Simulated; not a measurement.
GaSe:

```
CELL_PARAMETERS angstrom
1.88709 1.08951 8.70470
-1.88709 1.08951 8.70470
0.00000 -2.17902 8.70470
ATOMIC_POSITIONS crystal
Se 0.57597 0.57597 0.57597
Se 0.75767 0.75767 0.75767
Ga 0.95354 0.95354 0.95354
Ga 0.04681 0.04681 0.04681
```

Measurements of this composition are mostly on another form, of space group No. 187.

Base run:

```yaml
Program: an electronic-structure code
Functional: PBEsol
Potentials_or_basis: all-electron LAPW, scalar-relativistic
Cutoff: 301 eV (chosen from the basis error)
Basis_error_allowed: 0.002 eV/atom
k_mesh: 8 × 8 × 8
Occupations: fermi-dirac, width 0.05 eV
Spin: no spin polarisation
```

Its results: band gap on the k mesh 1.26 eV, direct; pressure -0.5 GPa; largest force 0.051 eV/Å.

Question: The run is repeated on the same cell with these changes: functional from PBEsol to LDA. What comes out?

Answer: Band gap on the k mesh 1.11 eV, direct; pressure -2.2 GPa; largest force 0.138 eV/Å.

LDA binds more tightly than PBEsol, so the same cell stands under less pressure.

A k mesh can miss the band edges.

Wall-clock times with 4 atoms in the input: LDA band structure, 68 s; PBEsol band structure, 73 s. They ran on 2 threads of AMD EPYC 7R13 (Zen 3). Each time covers all that its run computed. The hosts were shared, and the program was a development build.
